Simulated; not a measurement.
Structures of CdAu: which is lowest?

Plane-wave DFT with scalar-relativistic PAW potentials, cutoff 500 eV, Γ-centred meshes chosen by cell and gap, Gaussian smearing with energies taken to zero width. Every cell was relaxed (cell and atoms) in a run of its own, within the symmetry of its start. Functional: r2SCAN.

Relaxed structures (starts from databases or built by putting these elements on another compound's sites):
A. Pm-3m, 2 atoms in the computed cell, a = 3.353 Å; sites (symmetry × multiplicity) Cd m-3m × 1, Au m-3m × 1; start: database
B. Pmma, 4 atoms in the computed cell, a = 4.760 Å, b = 3.241 Å, c = 4.878 Å; sites (symmetry × multiplicity) Cd mm2 × 2, Au mm2 × 2; start: database

Rank them by energy. Could pressure change the order?

```tsv
structure	group	E − E(lowest) (meV/atom)	V (Å³/atom)	gap on mesh (eV)
B	Pmma	0.0	18.81	0.00
A	Pm-3m	3.9	18.84	0.00
```

B and A are level within the 5 meV/atom that separate runs leave open. The two lowest differ in volume by under 3 %, too little for a first-order estimate of what pressure does to that pair (other pairs aren't weighed here). Other structures may lie lower than all of these, and vibrations aren't counted.

Spin-orbit coupling is left out, which matters for the bands of heavy elements.

Cost: of two timed runs behind this (r2SCAN cell relaxation; inputs of 2 to 4 atoms), the shorter took 39 s of wall time and the longer 19 min, on one thread of Arm Neoverse V1 or Arm Neoverse V2. Launch command: `dft run input.yaml --threads 1 --pin off --max-ram 2560MiB --backend cpu --events-out ev --progress --plain --runs-dir out`. The hosts were shared with other jobs. The program was a development build.
